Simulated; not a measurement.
YTe: strain energy, fitted

YTe, Fm-3m, a = 6.168 Å. The structure is a COD entry; whether it is the stable form wasn't checked. The program: PBE, PAW, 420 eV, Γ-centred 10×10×8 mesh on 4 atoms, Gaussian smearing 0.10 eV; no spin polarisation. Series: biaxial strain in the a-b plane, c and atoms relaxed; x is the strain in per cent. The axes a, b, c are those of the computed cell (4.361, 4.361, 6.168 Å), along [1 1 0], [-1 1 0], [0 0 1] of the cell named above. y is the free energy over the unstrained cell, V0 = 29.332 Å³/atom.

| x (%) | y (meV/atom) |
| --- | --- |
| -4.5 | ? |
| -3.0 | 30.52 |
| -1.5 | 7.04 |
| 0.0 | 0.00 |
| 1.5 | 6.54 |
| 3.0 | 24.25 |

Task: Fit y = c2 x² + c3 x³ to the other rows, turn c2 into a modulus, and predict the missing energy.

Result: Least squares on the rows shown. y = 3.0413 x² − 0.11546 x³. In eV per unit strain² c2 is 30.41; M is the biaxial modulus (E = M V0 ε²): 30.41 × 160.2 / (29.332) = 166 GPa. At x = -4.5 the fit asked for gives 72.11 meV/atom. The run gave 73.55 meV/atom, so the fit is 1.44 meV/atom too low, 2 % of the span of the series, against an rms of 0.11 meV/atom on the fitted rows. The row lies outside the fitted range. With a term in x⁴ added, a fit to the same known rows predicts 72.98 meV/atom, so most of the miss is curvature that the known rows already hold.

Wall-clock times with 4 atoms in the input, where recorded: PBE single point, 31 s; PBE cell relaxation (5 runs), 2.7 to 3.7 min each. They ran on one thread (processor not recorded). The times give a sense of scale, and aren't a controlled comparison. The program was a development build.
